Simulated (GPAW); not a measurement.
Runs of GPAW 26.7.0 on CoO. It takes space group Fm-3m (No. 225, cubic). The conventional cell has a = 4.263 Å, b = 4.263 Å, c = 4.263 Å, α = 90.00°, β = 90.00°, γ = 90.00°. Around Co (site symmetry m-3m) lie 6 O at 2.13 Å. Around O (site symmetry m-3m) lie 6 Co at 2.13 Å. 

```csv
task,level,potentials or basis,cell,k mesh,cutoff (eV),maxiter,optimizer,fmax,max steps,target pressure,mesh quality,gap on the mesh (eV),pressure (GPa),moment (μB)
relaxation of cell and atoms,PBEsol,"PAW data sets generated in the run's folder for this functional, pw",relaxed to 5 GPa,9 × 9 × 9,800,150,BFGS,0.02 eV/Å,60,5 GPa,not flagged,none,4.8,2.72
single point,r2SCAN,"GPAW PAW data sets (gpaw-data 1.2.1), pw",as given,9 × 9 × 9,650,120,-,-,-,-,not flagged,none,-8.3,3.00
relaxation of cell and atoms,PBEsol,"PAW data sets generated in the run's folder for this functional, pw",relaxed to 2 GPa,9 × 9 × 9,800,150,BFGS,0.02 eV/Å,60,2 GPa,not flagged,none,1.9,(a)
relaxation of cell and atoms,PBEsol,"PAW data sets generated in the run's folder for this functional, pw",relaxed to 30 GPa,9 × 9 × 9,800,150,BFGS,0.02 eV/Å,60,30 GPa,not flagged,none,30.0,1.93
hybrid scf,SCAN0,"GPAW PAW data sets (gpaw-data 1.2.1), pw",as given,4 × 4 × 4,650,40,-,-,-,-,coarse,none,-,3.00
```

Alike in all rows: spin collinear, ferromagnetic start; smearing fermi-dirac 0.05 eV.

Problem. Estimate the missing entries.

Solution. (a) 2.74.

Caveats: some runs use coarse meshes; a cell with one magnetic atom can't hold antiferromagnetic order, which such compounds often take; semilocal functionals often make such compounds metallic where correlation or magnetic order opens a gap, which also shifts bond lengths (some runs); each step starts from the last one's moments, so a moment once lost doesn't come back (some runs); the real-space grid changes only in steps as the cell moves (some runs); the PAW data sets were made with another functional, which shifts forces and pressure a little (some runs); the cutoff is short for stress and forces, so pressures can be off by a GPa or more (some runs).

A gap of «none» marks a metal or a gap under the smearing width.

Time and hardware: 5 timed runs behind this (inputs of 2 atoms) took 35 s to 34 min of wall time each (median 2 min), on one thread of Intel Xeon 6975P-C (Granite Rapids) or Intel Xeon Platinum 8259CL (Skylake/Cascade Lake). Among them: r2SCAN single point, 35 s; PBEsol cell relaxation (3 runs), 1.9 to 2.3 min each. The times give a sense of scale, and aren't a controlled comparison. The hosts were shared with other jobs.
